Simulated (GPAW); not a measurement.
# NbRu3 (Pm-3m) in GPAW: equation of state

Aim: energy against volume of NbRu3 in PBEsol, for its equilibrium volume and stiffness.

All numbers are computed with GPAW 26.7.0; they aren't measurements. Logs are shortened: lines on timing, memory, paths and dates and some standing lists are left out, and cuts for length are marked. The log counts tension as positive stress, the text compression.

## Step 1: Starting point

The structure is cubic, space group Pm-3m (No. 221). Conventional cell: a = 3.885 Å, b = 3.885 Å, c = 3.885 Å, α = 90.00°, β = 90.00°, γ = 90.00°. Around Ru (site symmetry 4/mmm) lie 8 Ru at 2.75 Å and 4 Nb at 2.75 Å. Around Nb (site symmetry m-3m) lie 12 Ru at 2.75 Å.

The cell comes from a database or a generator and needn't be the stable form of this composition.

## Step 2: Equation of state, PBEsol

Input file run.py:

```python
from ase import Atoms
from ase.eos import EquationOfState
from ase.io import Trajectory
from ase.units import GPa
from gpaw import GPAW, PW, setup_paths

setup_paths.insert(0, '.')

atoms = Atoms(['Ru', 'Ru', 'Ru', 'Nb'],
              cell=[[3.88511099, 0.0, 0.0],
                    [0.0, 3.88511099, 0.0],
                    [0.0, 0.0, 3.88511099]],
              scaled_positions=[[0.5, 0.0, 0.5],
                                [0.5, 0.5, 0.0],
                                [0.0, 0.5, 0.5],
                                [0.0, 0.0, 0.0]],
              pbc=True)

traj = Trajectory('eos.traj', 'w')
volumes, energies = [], []
for x in [0.94, 0.96, 0.98, 1.0, 1.02, 1.04, 1.06]:
    a = atoms.copy()
    a.set_cell(atoms.cell * x**(1 / 3), scale_atoms=True)
    calc = GPAW(mode=PW(600),
                xc='PBEsol',
                kpts={'size': (7, 7, 7), 'gamma': True},
                occupations={'name': 'fermi-dirac', 'width': 0.05},
                nbands=53,
                convergence={'density': 1e-05, 'energy': 1e-05},
                maxiter=150,
                txt=f'eos-{x:.2f}.txt')
    a.calc = calc
    energies.append(a.get_potential_energy(force_consistent=True))
    volumes.append(a.get_volume())
    p = -a.get_stress()[:3].mean() / GPa
    calc.write(f'eos-{x:.2f}.gpw')
    traj.write(a)
    print(f'{x:.2f} {volumes[-1]:10.4f} A^3 {energies[-1]:14.6f} eV {p:9.3f} GPa', flush=True)

v0, e0, B = EquationOfState(volumes, energies, eos='birchmurnaghan').fit()
print(f'V0 = {v0:.4f} A^3, E0 = {e0:.6f} eV, B0 = {B / GPa:.2f} GPa')
```

Potentials or basis: PAW data sets generated in the run's folder for this functional, pw.

Run with:

```bash
> gpaw-setup -f PBEsol Nb Ru
> OMP_NUM_THREADS=1 python run.py
```

Output:

```text
__  _  _
 | _ |_)|_||  |
 |__||  | ||/\| - 26.7.0

Input parameters:
  mode=PW(ecut=600.0),
  convergence={'density': 1e-05, 'energy': 1e-05},
  kpts=MonkhorstPack(size=(7, 7, 7), gamma=True),
  maxiter=150,
  nbands=53,
  occupations=Occupations(name='fermi-dirac', width=0.05),
  xc=XC(name='PBEsol')

Diagonalizing LCAO Hamiltonian
Converting LCAO to pw mode
   .--------.
  /|        |
 * |        |
 |Ru        |
 | |  Ru    |
 | .--------.
 |/    Ru  /
 Nb-------*

Atoms  # Å, Bohr magnetons
|   | symbol |        x |        y |        z |    initial magnetic moments |
|---|--------|----------|----------|----------|-----------------------------|
| 0 |     Ru | 1.902900 | 0.000000 | 1.902900 | ( 0.0000,  0.0000,  0.0000) |
| 1 |     Ru | 1.902900 | 1.902900 | 0.000000 | ( 0.0000,  0.0000,  0.0000) |
| 2 |     Ru | 0.000000 | 1.902900 | 1.902900 | ( 0.0000,  0.0000,  0.0000) |
| 3 |     Nb | 0.000000 | 0.000000 | 0.000000 | ( 0.0000,  0.0000,  0.0000) |

Unit cell  # Å
| periodic |        x |        y |        z |  lengths |    angles |
|----------|----------|----------|----------|----------|-----------|
|      yes | 3.805801 | 0.000000 | 0.000000 | 3.805801 | 90.000000 |
|      yes | 0.000000 | 3.805801 | 0.000000 | 3.805801 | 90.000000 |
|      yes | 0.000000 | 0.000000 | 3.805801 | 3.805801 | 90.000000 |

Number of symmetries: 48
Symmetry operations  # r_c * U_cc + t_c -> r_c
|    | kind |            matrix            |
|----|------|------------------------------|
|  0 |  E   |  1, 0, 0,  0, 1, 0,  0, 0, 1 |
|  1 |  σ   |  1, 0, 0,  0, 1, 0,  0, 0,-1 |
|  2 |  σ   |  1, 0, 0,  0, 0, 1,  0, 1, 0 |
|  3 |  C4  |  1, 0, 0,  0, 0, 1,  0,-1, 0 |
|  4 |  C4  |  1, 0, 0,  0, 0,-1,  0, 1, 0 |
|  5 |  σ   |  1, 0, 0,  0, 0,-1,  0,-1, 0 |
|  6 |  σ   |  1, 0, 0,  0,-1, 0,  0, 0, 1 |
|  7 |  C2  |  1, 0, 0,  0,-1, 0,  0, 0,-1 |
|  8 |  σ   |  0, 1, 0,  1, 0, 0,  0, 0, 1 |
|  9 |  C2  |  0, 1, 0,  1, 0, 0,  0, 0,-1 |
| 10 |  C3  |  0, 1, 0,  0, 0, 1,  1, 0, 0 |
| 11 |  S6  |  0, 1, 0,  0, 0, 1, -1, 0, 0 |
| 12 |  S6  |  0, 1, 0,  0, 0,-1,  1, 0, 0 |
| 13 |  C3  |  0, 1, 0,  0, 0,-1, -1, 0, 0 |
| 14 |  C4  |  0, 1, 0, -1, 0, 0,  0, 0, 1 |
| 15 |  S4  |  0, 1, 0, -1, 0, 0,  0, 0,-1 |
| 16 |  C3  |  0, 0, 1,  1, 0, 0,  0, 1, 0 |
| 17 |  S6  |  0, 0, 1,  1, 0, 0,  0,-1, 0 |
| 18 |  σ   |  0, 0, 1,  0, 1, 0,  1, 0, 0 |
| 19 |  C4  |  0, 0, 1,  0, 1, 0, -1, 0, 0 |
| 20 |  C2  |  0, 0, 1,  0,-1, 0,  1, 0, 0 |
| 21 |  S4  |  0, 0, 1,  0,-1, 0, -1, 0, 0 |
| 22 |  S6  |  0, 0, 1, -1, 0, 0,  0, 1, 0 |
| 23 |  C3  |  0, 0, 1, -1, 0, 0,  0,-1, 0 |
| 24 |  S6  |  0, 0,-1,  1, 0, 0,  0, 1, 0 |
| 25 |  C3  |  0, 0,-1,  1, 0, 0,  0,-1, 0 |
| 26 |  C4  |  0, 0,-1,  0, 1, 0,  1, 0, 0 |
| 27 |  σ   |  0, 0,-1,  0, 1, 0, -1, 0, 0 |
| 28 |  S4  |  0, 0,-1,  0,-1, 0,  1, 0, 0 |
| 29 |  C2  |  0, 0,-1,  0,-1, 0, -1, 0, 0 |
| 30 |  C3  |  0, 0,-1, -1, 0, 0,  0, 1, 0 |
| 31 |  S6  |  0, 0,-1, -1, 0, 0,  0,-1, 0 |
| 32 |  C4  |  0,-1, 0,  1, 0, 0,  0, 0, 1 |
| 33 |  S4  |  0,-1, 0,  1, 0, 0,  0, 0,-1 |
| 34 |  S6  |  0,-1, 0,  0, 0, 1,  1, 0, 0 |
| 35 |  C3  |  0,-1, 0,  0, 0, 1, -1, 0, 0 |
| 36 |  C3  |  0,-1, 0,  0, 0,-1,  1, 0, 0 |
| 37 |  S6  |  0,-1, 0,  0, 0,-1, -1, 0, 0 |
| 38 |  σ   |  0,-1, 0, -1, 0, 0,  0, 0, 1 |
| 39 |  C2  |  0,-1, 0, -1, 0, 0,  0, 0,-1 |
| 40 |  σ   | -1, 0, 0,  0, 1, 0,  0, 0, 1 |
| 41 |  C2  | -1, 0, 0,  0, 1, 0,  0, 0,-1 |
| 42 |  C2  | -1, 0, 0,  0, 0, 1,  0, 1, 0 |
| 43 |  S4  | -1, 0, 0,  0, 0, 1,  0,-1, 0 |
| 44 |  S4  | -1, 0, 0,  0, 0,-1,  0, 1, 0 |
| 45 |  C2  | -1, 0, 0,  0, 0,-1,  0,-1, 0 |
| 46 |  C2  | -1, 0, 0,  0,-1, 0,  0, 0, 1 |
| 47 |  i   | -1, 0, 0,  0,-1, 0,  0, 0,-1 |

BZ-sampling:
  Number of BZ points: 343
  Number of IBZ points: 20

  Monkhorst-Pack size: [7, 7, 7]
  Monkhorst-Pack shift: [0, 0, 0]

K-points  # in reciprocal-cell coordinates
|     |                                coordinates |     weight |
|-----|--------------------------------------------|------------|
|   0 | (  0.00000000,   0.00000000,   0.00000000) | 0.00291545 |
|   1 | (  0.14285714,   0.00000000,   0.00000000) | 0.01749271 |
|   2 | (  0.14285714,   0.14285714,   0.00000000) | 0.03498542 |
|   3 | (  0.14285714,   0.14285714,   0.14285714) | 0.02332362 |
|   4 | (  0.28571429,   0.00000000,   0.00000000) | 0.01749271 |
|   5 | (  0.28571429,   0.14285714,   0.00000000) | 0.06997085 |
|   6 | (  0.28571429,   0.14285714,   0.14285714) | 0.06997085 |
|   7 | (  0.28571429,   0.28571429,   0.00000000) | 0.03498542 |
|   8 | (  0.28571429,   0.28571429,   0.14285714) | 0.06997085 |
|   9 | (  0.28571429,   0.28571429,   0.28571429) | 0.02332362 |
| ... |                                            |            |
|  19 | (  0.42857143,   0.42857143,   0.42857143) | 0.02332362 |

Plane wave coefficients: 1850
Cutoff: 600.0 eV

Spin-components: 1 (collinear spins)
Bands:           53
Projectors:      24
Spin-degeneracy: 2
Datatype:        complex128

Parallelization:
  kpt:    1
  domain: 1
  band:   1

Density:
  Valence electrons: 61.0
  Components: 1
  Grid points: [24 24 24]
  Charge: 0.0  # |e|

Potential:
  Grid points: [24 24 24]

species:
  Ru:
    name:    Ruthenium
    Z:       44.0
    valence: 16
    core:    28
    charge:  0.0  # [|e|]
    compensation charges:
      type: gauss
      rc: 0.39  # [Å]
      lmax: 2
    cutoffs:
      filter: 2.16  # [Å]
      core: 1.30  # [Å]
    projectors
    | kind |    occ | energy [eV] | rcut [Å] |
    |------|--------|-------------|----------|
    |   4s |  2.000 |     -76.260 |    1.281 |
    |   5s |  1.000 |      -4.265 |    1.281 |
    |   4p |  6.000 |     -46.387 |    1.286 |
    |   5p |  0.000 |      -0.866 |    1.286 |
    |   4d |  7.000 |      -5.218 |    1.254 |
    |    d |        |      21.994 |    1.254 |

    Using partial waves for Ru as LCAO basis

  Nb:
    name:    Niobium
    Z:       41.0
    valence: 13
    core:    28
    charge:  0.0  # [|e|]
    compensation charges:
      type: gauss
      rc: 0.40  # [Å]
      lmax: 2
    cutoffs:
      filter: 2.35  # [Å]
      core: 1.51  # [Å]
    projectors
    | kind |    occ | energy [eV] | rcut [Å] |
    |------|--------|-------------|----------|
    |   4s |  2.000 |     -58.318 |    1.323 |
    |   5s |  1.000 |      -4.011 |    1.323 |
    |   4p |  6.000 |     -34.497 |    1.323 |
    |   5p |  0.000 |      -1.086 |    1.323 |
    |   4d |  4.000 |      -3.056 |    1.244 |
    |    d |        |      24.155 |    1.244 |

    Using partial waves for Nb as LCAO basis

Reference energy: -473394.728236  # eV

eigensolver:
  PPCG
  Converge bands: occupied
  niter=2

density mixing:
  MSR1-Mixer
  Pratt-step length: 0.05
  Maximum mixing coefficient: 0.75
  Old densities: 10
  SVD Regularization: 0.005
  Good broyden scale: 1.0
  Trust region scale: 1.0
  Backstep threshold: 4.0
  History deletion threshold: 6.0
  Fourier metric: weight=20.0, sigma=0.015

occupation numbers:
  Fermi-Dirac:
    width: 0.0500  # eV

poisson solver:
  ecut: 4800.0  # eV

xc functional:
  name: PBEsol with 2 nearest neighbor stencil

convergence criteria:
- Maximum integral of absolute [dens]ity change: 1e-05 electrons / valence electron
- Maximum [total energy] change in last 3 cyles: 1e-05 eV / valence electron
- Maximum integral of absolute [eigenst]ate change: 4e-08 eV^2 / valence electron
maximum number of iterations: 150

SCF iterations
|iter     | |      energy | eigst |  dens |
|---------|-|-------------|-------|-------|
|iter:   1| |  -45.675642 | +0.37 |       |
|iter:   2| |  -45.210952 | -1.90 | -1.09 |
|iter:   3| |  -43.041336 | -1.07 | -1.11 |
|iter:   4| |  -42.913678 | -2.28 | -1.69 |
|iter:   5| |  -42.776983 | -2.93 | -1.78 |
|iter:   6| |  -42.769871 | -3.69 | -2.21 |
|iter:   7| |  -42.769786 | -4.70 | -2.89 |
|iter:   8| |  -42.769796c| -6.00 | -3.54 |
|iter:   9| |  -42.769807c| -7.18 | -4.09 |
|iter:  10| |  -42.769808c| -7.66c| -4.81 |
|iter:  11| |  -42.769808c| -8.37c| -5.75c|

Converged in 11 steps
Energy contributions relative to reference atoms: (reference = -473394.728236)

Energy contributions:
  Kinetic:           4.347715
  Coulomb:         -16.198648
  Zero:             -0.791982
  External:          0.000000
  Xc:              -30.111231
  Entropy:          -0.031325
  Spinorbit:         0.000000
  ----------------------------
  Free energy:     -42.785470
  Extrapolated:    -42.769808

dipole moment: (-27.310328, -27.310328, -27.310328)  # |e|*Ang

Fermi level: 13.603
Eigenvalues  # (at kpt = [0.000, 0.000, 0.000])
| band index |      eig [eV] | occ [0-2] |
|------------|---------------|-----------|
|          0 |       -58.898 |     2.000 |
|        ... |               |           |
|         18 |         7.465 |     2.000 |
|         19 |         7.605 |     2.000 |
|         20 |         8.088 |     2.000 |
|         21 |         8.088 |     2.000 |
|         22 |         8.088 |     2.000 |
|         23 |        11.628 |     2.000 |
[... 8 lines left out ...]
|         32 |        17.465 |     0.000 |
|         33 |        17.465 |     0.000 |
|        ... |               |           |
|         52 |        34.240 |     0.000 |

No gap
No difference between direct/indirect transitions

Stress tensor  # eV/Ang^3
|         x |         y |         z |
|-----------|-----------|-----------|
| -0.063283 | -0.000000 |  0.000000 |
| -0.000000 | -0.063283 |  0.000000 |
|  0.000000 |  0.000000 | -0.063283 |

# Writing to eos-0.94.gpw (mode='')
```

Wall time 6.2 min (1 thread of Arm Neoverse V1, shared host); peak memory 0.33 GiB.

What came out:

```yaml
Equilibrium_volume: 14.24 Å³/atom
Bulk_modulus: 293 GPa
Pressure_derivative_of_the_bulk_modulus: 4.6
```

Energy against volume, from the lowest point:
```tsv
volume (Å³/atom)	energy (meV/atom)
13.781	13.65
14.074	0.93
14.367	0.00
14.661	9.59
14.954	28.56
15.247	55.95
15.540	90.75
```
